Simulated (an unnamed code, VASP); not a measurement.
LiBr in VASP and in the unnamed code

The input INCAR:

```
SYSTEM = LiBr
PREC = Accurate ; ENCUT = 520
EDIFF = 1E-6 ; ISMEAR = 0
SIGMA = 0.1 ; LREAL = .False.
LASPH = .True. ; NELM = 100
ALGO = Fast ; ISIF = 2
LWAVE = .False. ; LCHARG = .False.
GGA = PE ; NBANDS = 18
```

The input KPOINTS:

```
regular mesh
0
Gamma
  6 6 4
  0 0 0
```

The input POSCAR:

```
LiBr
1.0
    4.1398711200      0.0000000000      0.0000000000
   -2.0699355600      3.5852334500      0.0000000000
    0.0000000000      0.0000000000      6.6932916600
Li Br
2 2
Direct
    0.6666666900      0.3333333400      0.8768752200
    0.3333333400      0.6666666900      0.3768752500
    0.6666666900      0.3333333400      0.4981227500
    0.3333333400      0.6666666900      0.9981227500
```

Input for the unnamed code:

```yaml
crystal:
  lattice:
    - [4.139871, 0.0, 0.0]
    - [-2.069936, 3.585233, 0.0]
    - [0.0, 0.0, 6.693292]
  atoms:
    - { symbol: Li, position: [0.666667, 0.333333, 0.876875] }
    - { symbol: Li, position: [0.333333, 0.666667, 0.376875] }
    - { symbol: Br, position: [0.666667, 0.333333, 0.498123] }
    - { symbol: Br, position: [0.333333, 0.666667, 0.998123] }
basis:
  ecutwfc: 420
kpoints:
  mp_grid: { grid: [6, 6, 4] }
hamiltonian:
  xc: pbe
scf:
  occupations: { method: gaussian, width: 0.1 }
output:
  forces: true
  stress: true
  eigenvalues: true
```

The cell comes from a database or a generator and needn't be the stable form of this composition.

Alike in both runs: task single point; functional PBE; k mesh 6 × 6 × 4; occupations gaussian, width 0.1 eV; no spin polarisation.

|  | VASP | unnamed code |
| --- | --- | --- |
| version | VASP 6.6.1 | unnamed code |
| potentials or method | VASP PAW PBE potentials, release 64 (Li_sv, Br) | scalar-relativistic, plane waves, PAW |
| plane-wave cutoff (eV) | 520 | 420 |
| valence electrons in the cell | 20 | 20 |

|  | VASP | unnamed code | unnamed code less VASP |
| --- | --- | --- | --- |
| gap on the k mesh at the Fermi level (eV) | 5.01 | 5.01 | -0.004 |
| least direct gap on the mesh (eV) | 5.01 | 5.01 | -0.004 |

The unnamed code warned: «structure_snapped_to_symmetry».

 A k mesh can miss the band edges. PBE gaps usually lie below the measured ones, often by a third to a half.
